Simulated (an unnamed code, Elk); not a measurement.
# P: levels with and without spin–orbit coupling

```yaml
crystal:
  lattice:
    - [4.27290, 0.00000, 0.00000]
    - [0.00000, 4.27290, 0.00000]
    - [0.00000, 0.00000, 4.37800]
  atoms:
    - { symbol: P, position: [0.00000, 0.00000, 0.00000] }
```

The geometry is COD entry 1534547, unchecked; take it as a test cell.

Levels of theory: DFT, PBE, all-electron APW+lo, Dirac cores, scalar-relativistic bands (Elk 11.2.3 with local patches); DFT, PBE, all-electron APW+lo, Dirac cores, scalar-relativistic bands with second-variational spin-orbit coupling (Elk 11.2.3 with local patches).

Sampling and basis: a Γ-centred 7×7×7 k mesh, Fermi–Dirac smearing of 0.0816 eV, R·Kmax = 8 on the mean sphere radius, lmax = 10, no spin polarisation; Elk's stock basis has no local orbital for empty d or f shells, so empty levels can lie too high; the unnamed code's LAPW agrees with Elk's plain run of this crystal in finding no gap (where the two part, Elk's levels and gaps are left out).

Levels between -6 and 4 eV, each run counted from its own valence-band top where it has a gap, else its Fermi level. Scalar levels are listed once for both spins; with the coupling every spinor state is counted. Levels near the edges of the range can cross them.

(1) At Γ (0.000, 0.000, 0.000) the scalar-relativistic levels are 0.45, 0.56 (×2). What are they with spin–orbit coupling?

(2) At R (0.000, 0.500, 0.500) the scalar-relativistic levels are -0.54, -0.46, 0.81. What are they with spin–orbit coupling?

Results:

(1) 0.44 (×2), 0.55 (×2), 0.58 (×2).

(2) -0.55 (×2), -0.46 (×2), 0.81 (×2).

Wall times: unnamed code, 4.7 s, on one thread (processor not recorded). The unnamed code was a development build.
